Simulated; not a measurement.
# Li: a single-point run

Wanted: a converged single-point run for Li, and a check of what comes out.

Program: an electronic-structure code. Level of theory: DFT, PBE, all-electron LAPW, scalar-relativistic. These are calculated values, not measurements.

### Step 1. The system as given

It takes space group Fm-3m (No. 225, cubic). The conventional cell has a = 4.367 Å, b = 4.367 Å, c = 4.367 Å, α = 90.00°, β = 90.00°, γ = 90.00°. Around Li (site symmetry m-3m) lie 12 Li at 3.09 Å.

As a file:

```xyz
1
Lattice="0.0000 2.1835 2.1835 2.1835 0.0000 2.1835 2.1835 2.1835 0.0000" Properties=species:S:1:pos:R:3 pbc="T T T"
Li    0.0000    0.0000    0.0000
```

### Step 2. Running it

input.yaml

```yaml
crystal:
  lattice:
    - [0.0, 2.1834949234, 2.1834949234]
    - [2.1834949234, 0.0, 2.1834949234]
    - [2.1834949234, 2.1834949234, 0.0]
  atoms:
    - { symbol: Li, position: [0.0, 0.0, 0.0] }
kpoints:
  mp_grid: { grid: [16, 16, 16] }
scf:
  occupations: { method: fermi_dirac, width: 0.05 }
  convergence: { dr2_threshold: 1.0e-16 }
  max_iter: 100
hamiltonian:
  xc: pbe
  pseudopotentials: { kind: all_electron, lapw: { basis_error: 0.0005 } }
output:
  forces: true
  stress: true
  eigenvalues: true
```

Started as:

```bash
$ dft run input.yaml --threads 1 --pin off --max-ram 2048MiB --backend cpu --events-out ev --progress --plain --runs-dir out
```

What happens when this is run?

The run converged and reported no error. Convergence says nothing about whether the input makes sense.

Look at the input: scf.convergence.dr2_threshold is 1.0e-16. What could go wrong: threshold needlessly tight. Once met, so tight a threshold does no harm; it costs cycles.

The test: delete scf.convergence.dr2_threshold (the default then holds).

Of two timed runs behind this, the shorter took 1.8 s of wall time and the longer 2 s, on one thread of AMD EPYC 7B13 (Zen 3). The hosts were shared with other jobs. The program was a development build.
